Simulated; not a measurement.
**BP: from supercell energies to defect levels (B on the P site)**

Level of theory: DFT PBE, scalar-relativistic, plane waves, PAW. Run with 420 eV cutoff, 2×2×2 k-mesh, shifted by half a step, Gaussian smearing of 0.01 eV, collinear spin in charge -1 alone.

Host crystal, relaxed:

```cif
data_structure
_symmetry_space_group_name_H-M 'P 1'
_symmetry_Int_Tables_number 1
_cell_length_a 3.2161
_cell_length_b 3.2161
_cell_length_c 3.2161
_cell_angle_alpha 60.000
_cell_angle_beta 60.000
_cell_angle_gamma 60.000
_cell_volume 23.52
loop_
_atom_site_label
_atom_site_type_symbol
_atom_site_fract_x
_atom_site_fract_y
_atom_site_fract_z
_atom_site_occupancy
B1 B 0.00000 0.00000 0.00000 1
P1 P 0.25000 0.25000 0.25000 1
```

The B on the P site was set at (0.250, 0.250, 0.250) of the host cell, in a supercell of 32 sites (376 Å³), relaxed at fixed cell in each charge q. The host's Kohn–Sham gap is 1.25 eV and its static dielectric constant 9.3 (mean). For each charge: the supercell's free energy over the neutral one with q electrons exchanged at the valence band top, F(q) − F(0) + qE_v; the image-charge term; and the term that aligns the potential far from the defect with the host's.

```json
{"q": "0", "F(q) − F(0) + qE_v (eV)": "0.000", "image charge (eV)": "0.000", "alignment (eV)": "0.000"}
{"q": "-1", "F(q) − F(0) + qE_v (eV)": "-0.911", "image charge (eV)": "0.311", "alignment (eV)": "0.355"}
{"q": "-2", "F(q) − F(0) + qE_v (eV)": "-1.572", "image charge (eV)": "1.245", "alignment (eV)": "0.601"}
```

Task: Add the terms and find the levels between neighbouring charges, ε(q/q′) = [A(q′) − A(q)]/(q − q′), with and without the two corrections.

Result: A(q): 0.000 eV for 0, -0.245 eV for -1, 0.274 eV for -2.
```csv
level,corrected (eV over E_v),uncorrected (eV)
(0/-1),-0.25,-0.91
(-1/-2),0.52,-0.66
```

As a check, a point charge in a simple cubic cell of this volume has q²αe²/(2εL) = 0.306 q² eV (e² = 14.40 eV Å, α = 2.837, L = 7.22 Å); the shape of the real cell can change it somewhat. The term grows as q², so it pushes donor levels down and acceptor levels up. The program doubts the alignment for q = -1, -2, so levels beside it are uncertain by about that term.

Task: Which of these charges is lowest with the Fermi level at the valence band top, at mid-gap and at the conduction band bottom?

Result: The line A(q) + qE_F that lies lowest gives the charge: -1 at E_F = 0.00 eV, -2 at E_F = 0.62 eV, -2 at E_F = 1.25 eV. (0/-1) falls outside this Kohn–Sham gap, so the change of charge isn't reached within it; the real gap is usually wider and may hold a localised level, while a level that comes from a carrier in the host's bands only marks the band edge and moves with it. In charge 0, -1 the cell has partly filled levels, from a carrier spread over the host's bands, a defect level that the small cell broadens into a band, or a degenerate defect level that the symmetric start can't split, so the levels beside it are doubtful. In charge 0 the extra carrier may sit in the host's bands, sampled away from their edge; a term of -0.25 eV would put the level beside it at that edge (it also undoes corrections that don't apply to a spread carrier) and isn't included above. Charges beyond those computed could lie lower near the band edges.

Task: The neutral defect forms at 4.07 eV with atoms taken from and returned to the elements. What are the formation energies at those three Fermi levels, and what share of sites would hold the defect at 1200 K with E_F at mid-gap, if the host still stood at that temperature?

Result: E_f = E_f(0) + A(q) + qE_F = 3.83, 3.10, 1.85 eV. In the dilute limit the share is exp(−E_f/k_BT) = exp(−3.100/0.1034) = 9.6×10⁻¹⁴, leaving out degeneracy and vibrational entropy. Both elements stand at their elemental potentials, a limit that the host or competing compounds often put out of reach. The small cell and the narrow Kohn–Sham gap leave errors of tenths of an eV or more, which change the share by orders of magnitude.

Timing: 6 of the runs behind this (inputs of 4 to 32 atoms) took 0.82 to 27 s of wall time each (median 7.7 s), on 1 to 8 threads of Arm Neoverse V1 or Arm Neoverse V2 (where recorded). For example: PBE single point, 1.7 s on 4 threads; PBE relaxation (3 runs), 9.8 to 27 s each on 4 threads. Launch command of the longest: `dft run input.yaml --threads 4 --pin off --max-ram 6144MiB --backend cpu --events-out ev --progress --plain --runs-dir out`. This isn't a like-for-like benchmark. Some machines were shared, and the program was a development build.
